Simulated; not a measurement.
**What is wrong with this input? (LiBi)**

Someone meant to compute LiBi with PBE, plane waves and PAW and wrote this input.

```yaml
crystal:
  lattice:
    - [3.32059003, 0.0, 0.0]
    - [0.0, 3.32059003, 0.0]
    - [0.0, 0.0, 4.31978816]
  atoms:
    - { symbol: Li, position: [0.5, 0.5, 0.5] }
    - { symbol: Bi, position: [0.0, 0.0, 0.0] }
basis:
  ecutwfc: 420
kpoints:
  mp_grid: { grid: [12, 12, 10] }
hamiltonian:
  xc: pbe
  hubbard: { sites: [{ species: Fe, l: d, u_eff: 4.0 }] }
scf:
  occupations: { method: gaussian, width: 0.1 }
output:
  forces: true
  stress: true
  eigenvalues: true
```

Output, shortened:

```text
Error: inconsistent input (hamiltonian.hubbard.sites[].species, crystal.atoms): hamiltonian.hubbard: Fe is not a species of this cell
```

Task: Why did this happen?

Result: The fault is a Hubbard U on a species that isn't in the cell. The entry names no atom of the cell. The cure is the entry removed.

The change to the input:

```diff
 hamiltonian:
-  hubbard: { sites: [{ species: Fe, l: d, u_eff: 4.0 }] }
```

With the mended input the run converges and gives no gap, a pressure of 0.63 GPa.